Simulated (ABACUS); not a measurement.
The system is AlRh.

```
Rh Al
1.0
     2.97732    0.00000    0.00000
     0.00000    2.97732    0.00000
     0.00000    0.00000    2.97732
Rh Al
1 1
Direct
  0.50000 0.50000 0.50000
  0.00000 0.00000 0.00000
```

The cell comes from a database or a generator and needn't be the stable form of this composition.

Base run:

| Quantity | Value |
| --- | --- |
| Program | ABACUS 3.10.1 |
| Functional | PBE |
| Potentials or basis | PseudoDojo NC SR 0.4.1 PBE standard |
| Cutoff | 1211 eV |
| Density cutoff | 4844 eV |
| Basis | plane waves |
| k mesh | 6 × 6 × 6 |
| Occupations | fermi-dirac, width 0.05 eV |
| Spin | no spin polarisation |

Its results: band gap on the k mesh none (metal or under the smearing width); pressure 5.0 GPa.

The run is repeated on the same cell with these changes: cutoff from 1211 eV to 1361 eV; density cutoff from 4844 eV to 5442 eV; basis from plane waves to DZP LCAO (the cutoffs set its grid). What comes out?

Band gap on the k mesh none (metal or under the smearing width); pressure 6.1 GPa.

Caveats: the atomic orbitals were generated for these runs and aren't a published set (some runs); the basis of atomic orbitals isn't converged, which shifts pressures, moduli and gaps (some runs).

Run times: of two timed runs behind this (PBE single point; inputs of 2 atoms), the shorter needed 2.7 s of wall time and the longer 3.1 s, on 4 MPI ranks of Intel Xeon 6975P-C (Granite Rapids). Launch command: `OMP_NUM_THREADS=1 mpirun -np 4 abacus > log`. The hosts were shared with other jobs.
